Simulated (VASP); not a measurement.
# ZnO: optical spectrum with PBE

ZnO:

```
Zn O
1.0
    -0.07796    2.16006    2.18026
     2.15978   -0.11036    2.21267
     2.12371    2.15640   -0.07429
Zn O
1 1
Direct
  0.98459 0.01686 0.97811
  0.51541 0.48314 0.52189
```

The cell comes from a database or a generator and needn't be the stable form of this composition.

The cell isn't the ideal one: all atoms moved at random, sigma 0.1 Å a component, cell strained at random, sigma 0.03.

- Program: VASP 6.6.1
- Task: optical spectrum
- Functional: PBE
- Potentials or basis: VASP PAW PBE potentials, release 64 (Zn, O)
- Cutoff: 520 eV
- k mesh: 10 × 10 × 10
- Occupations: gaussian, width 0.02 eV
- Spin: no spin polarisation
- Further INCAR settings: ALGO = Normal; EDIFF = 1e-06; NBANDS = 33

```
Pressure               : -6.0 GPa
Largest force          : 0.273 eV/Å
Band gap on the k mesh : 0.41 eV, indirect (least direct gap 1.13 eV)
```

Forces on the atoms (eV/Å):
```
Zn   0.013  0.272 -0.007
O   -0.013 -0.272  0.007
```

Stress tensor (GPa, compression positive):
```
-7.44  3.97  1.21
 3.97 -2.33  3.45
 1.21  3.45 -8.26
```

Levels at points of the mesh, in eV from the valence-band top:
```tsv
k point	band 7	band 8	band 9	band 10	band 11	band 12
(0.00, 0.00, 0.00)	-1.21	-1.04	-0.72	0.41	16.30	16.62
(0.50, 0.00, 0.00)	-3.64	-0.16	-0.02	5.32	8.05	12.14
(0.00, 0.50, 0.00)	-3.71	-0.09	0.00	5.53	7.85	12.58
(0.50, 0.50, 0.00)	-4.17	-2.49	-1.90	3.73	9.85	11.01
(0.00, 0.00, 0.50)	-3.60	-0.10	-0.04	5.32	8.08	12.40
(0.50, 0.00, 0.50)	-4.15	-2.50	-2.19	3.78	10.05	11.09
(0.00, 0.50, 0.50)	-4.13	-2.54	-2.01	3.74	10.15	10.71
(0.50, 0.50, 0.50)	-3.43	-0.22	-0.10	4.97	8.57	11.47
```

Dielectric function (mean over the directions given):
```
energy (eV)  real part  imaginary part
       0.29       6.30            0.02
       0.97       7.30            0.33
       1.65       5.73            1.52
       2.32       7.27            2.27
       3.00       5.78            2.25
       3.68       5.30            3.65
       4.36       6.71            2.20
       5.03       3.93            4.84
       5.71       5.37            4.87
       6.39       4.66            7.76
       7.07       0.47            4.37
       7.74       0.66            2.97
       8.42       2.88            3.42
       9.10       1.22            4.08
       9.78       0.87            2.44
      10.45       1.47            2.40
      11.13       2.63            2.56
      11.81       1.68            3.67
      12.49       1.41            4.61
      13.16      -0.53            4.18
      13.84      -1.00            3.10
      14.52      -1.03            2.26
      15.20      -0.89            1.91
      15.88      -0.91            1.29
      16.55      -0.52            0.97
      17.23      -0.22            1.01
      17.91      -0.31            0.94
      18.59      -0.18            0.74
      19.26      -0.05            0.66
      19.94       0.07            0.45
```

Run time: 2.4 min on 1 thread of Intel(R) Xeon(R) Platinum 8488C (Sapphire Rapids), with other jobs on the host, peak memory 0.61 GiB.

Caveat: spectra need much finer meshes, so this one isn't converged; independent-particle spectra lack excitons. A k mesh can miss the band edges.
